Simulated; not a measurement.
Bands of ZrOs

```
CELL_PARAMETERS angstrom
3.26300 0.00000 0.00000
0.00000 3.26300 0.00000
0.00000 0.00000 3.26300
ATOMIC_POSITIONS crystal
Zr 0.50000 0.50000 0.50000
Os 0.00000 0.00000 0.00000
```

Atoms are numbered in the order listed.

The cell is COD entry 1523503, as deposited and not checked against the literature; nothing was relaxed.

Spin–orbit coupling is left out, though it moves levels of the heavy atoms by tenths of an eV or more.

These are results of an electronic-structure code, DFT, PBE, all-electron LAPW, scalar-relativistic, not measurements.

Sampling and basis: a Γ-centred 13×13×13 k mesh, Fermi–Dirac smearing of 0.03 eV, basis error target 0.25 meV/atom, no spin polarisation.

Points in fractions of the reciprocal vectors of this cell: Γ (0, 0, 0), X (0, 0.5, 0), M (0.5, 0.5, 0), R (0.5, 0.5, 0.5). The path joins them by straight lines in the order Γ–X–M–Γ–R–X–R–M; legs that retrace an earlier one aren't tabulated. Energies are in eV from the Fermi level.

Problem. List the levels at X between -20 and 5 eV.

Solution. -4.66, -3.51, -3.50, -1.68 (×2), -1.13, -0.70, 0.96 (×2), 1.05, 3.35.

Problem. List the levels at R between -20 and 5 eV.

Solution. -2.90 (×3), -2.14 (×3), 0.62 (×2), 3.93.

Problem. List the levels at Γ between -20 and 5 eV.

Solution. -7.97, -5.19 (×2), -1.60 (×3), 2.15 (×2).

Problem. What is the band gap?

Solution. none: bands cross the Fermi level, a metal.

The run behind this (2 atoms in its input) took 34 s on one thread of Intel Xeon 6975P-C (Granite Rapids), with a peak memory of 0.61 GiB. Launch command: `dft run input.yaml --threads 1 --pin off --max-ram 2048MiB --backend cpu --events-out ev --progress --plain --runs-dir out`. The host was shared, so the time is rough. The program was a development build.
